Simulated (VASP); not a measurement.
Input of a VASP 6.6.1 run:

The input INCAR:

```
SYSTEM = TlCl
ALGO = Normal ; EDIFF = 1E-6
ENCUT = 520 ; GGA = PE
ISIF = 2 ; ISMEAR = 0
IVDW = 12 ; LASPH = .True.
LCHARG = .False. ; LREAL = .False.
LWAVE = .False. ; NBANDS = 17
NELM = 100 ; PREC = Accurate
SIGMA = 0.1
```

KPOINTS

```
k-points
0
Gamma
  6 6 6
  0 0 0
```

POSCAR

```
TlCl
1.0
    0.0000000000      3.2195507644      3.2195507644
    3.2195507644      0.0000000000      3.2195507644
    3.2195507644      3.2195507644      0.0000000000
Tl Cl
1 1
Direct
    0.0000000000      0.0000000000      0.0000000000
    0.5000000000      0.5000000000      0.5000000000
```

Potentials or basis: VASP PAW PBE potentials, release 64 (Tl_d, Cl).

Run with:

```console
$ cat potpaw_PBE.64/Tl_d/POTCAR potpaw_PBE.64/Cl/POTCAR > POTCAR
$ mpirun -np 1 vasp_std > vasp.out
```

Problem. What does it give for the band gap on the k mesh?

Solution. 2.43 eV, direct.

Problem. Estimate the dispersion energy per atom.

Solution. -0.239 eV.

Caveat: spin-orbit coupling is left out, which as a rule narrows the gap of such compounds by several tenths of an eV. PBE gaps usually lie below the measured ones, often by a third to a half.

Run time: the PBE+D3(BJ) single point behind this (2 atoms in its input) took 20 s (wall time) on one MPI rank of Intel Xeon Platinum 8488C (Sapphire Rapids). The host was shared with other jobs, which can slow a run.
